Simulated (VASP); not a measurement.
Wanted: the native input for a VASP 6.6.1 run.

| Property | Result |
| --- | --- |
| Task | relaxation of cell and atoms |
| Functional | r2SCAN |
| Potentials or basis | VASP PAW PBE potentials, release 64 (In_d, Au) |
| Cutoff | 600 eV |
| k mesh | 10 × 10 × 10 |
| Occupations | methfessel-paxton, width 0.1 eV |
| Spin | no spin polarisation |
| Further INCAR settings | ALGO = Normal; EDIFF = 1e-06; IBRION = 2; EDIFFG = -0.01; NSW = 90; ISIF = 3 |

The structure of In2Au lies in POSCAR:

```
In2Au
1.0
    0.0000000000      3.2510000000      3.2510000000
    3.2510000000      0.0000000000      3.2510000000
    3.2510000000      3.2510000000      0.0000000000
In Au
2 1
Direct
    0.2500000000      0.2500000000      0.2500000000
    0.7500000000      0.7500000000      0.7500000000
    0.0000000000      0.0000000000      0.0000000000
```

One way to write it, as run:

INCAR

```
PREC     = Accurate       # precision mode
ENCUT    = 600            # plane-wave cutoff, eV
EDIFF    = 1E-6           # SCF threshold, eV
ISMEAR   = 1              # smearing method
SIGMA    = 0.1            # smearing width, eV
LREAL    = F              # projectors in reciprocal space
LASPH    = T              # aspherical terms in the spheres
NELM     = 80             # most SCF steps
ALGO     = Normal         # electronic algorithm
ISIF     = 3              # what is computed and relaxed
LWAVE    = F              # write WAVECAR
LCHARG   = F              # write CHGCAR
METAGGA  = R2SCAN         # meta-GGA
LMIXTAU  = T            
IBRION   = 2              # ionic algorithm
NSW      = 90             # ionic steps
EDIFFG   = -0.01          # ionic threshold
```

KPOINTS

```
regular mesh
0
Gamma
  10 10 10
```

Potentials or basis: VASP PAW PBE potentials, release 64 (In_d, Au).

Run with:

```bash
$ cat potpaw_PBE.64/In_d/POTCAR potpaw_PBE.64/Au/POTCAR > POTCAR
$ mpirun -np 1 vasp_std > vasp.out
```

Results of the run:

The relaxed volume is 23.62 Å³/atom and the relaxed cell is a = 4.645 Å, b = 4.645 Å, c = 4.645 Å, α = 60.00°, β = 60.00°, γ = 60.00°. The space group after relaxing (to 0.05 Å) is Fm-3m (No. 225). The energy gained by relaxing is 5.4 meV/atom and the ionic steps are 3. The pressure after relaxing is 0.0 GPa and the band gap on the k mesh is none (metal or under the smearing width).

Caveat: the PAW data sets were made with another functional, which shifts forces and pressure a little.

Wall time 8.2 min on 1 thread of Intel(R) Xeon(R) 6975P-C (Granite Rapids) (shared host), peak memory 0.32 GiB.
